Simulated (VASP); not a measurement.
LaSb under changes of volume

One of the cells (34.853 Å³/atom); the others are scaled copies at fixed shape and fractional positions:

```
La Sb
1.0
     0.00000    3.26649    3.26649
     3.26649    0.00000    3.26649
     3.26649    3.26649    0.00000
La Sb
1 1
Direct
  0.00000 0.00000 0.00000
  0.50000 0.50000 0.50000
```

| Item | Value |
| --- | --- |
| Program | VASP 6.6.1 |
| Functional | PBE |
| Potentials or basis | VASP PAW PBE potentials, release 64 (La, Sb) |
| Cutoff | 520 eV |
| k mesh | 7 × 7 × 7 |
| Occupations | fermi-dirac, width 0.05 eV |
| Spin | no spin polarisation |

| volume (Å³/atom) | energy over the lowest point (meV/atom) | pressure (GPa) |
| --- | --- | --- |
| 32.120 | 47.01 | 5.5 |
| 32.803 | ? | ? |
| 33.487 | 12.45 | 2.7 |
| 34.853 | 0.00 | 0.3 |
| 35.537 | 0.73 | -0.7 |
| 36.220 | 5.48 | -1.6 |

Problem. What does the run at 32.803 Å³/atom give?

Solution. Energy over the lowest point 26.67 meV/atom; pressure 4.0 GPa.

Worked out: A Birch-Murnaghan fit of order 3 (a polynomial in V^(-2/3)) to the other rows has its minimum at 35.08 Å³/atom with B0 = V·E''(V) = 52 GPa and B' = 4.3. It gives 26.68 meV/atom at 32.803 Å³/atom, against the run's 26.67, and -dE/dV = 4.0 GPa, against 4.0.

Energies are extrapolated to zero smearing.

Time and hardware: 6 timed runs behind this (PBE equation of state; inputs of 2 atoms) took 29 to 34 s of wall time each (median 32 s), on one MPI rank of Intel Xeon Platinum 8488C (Sapphire Rapids). Launch command: `mpirun -np 1 vasp_std > vasp.out`. The hosts were shared with other jobs.
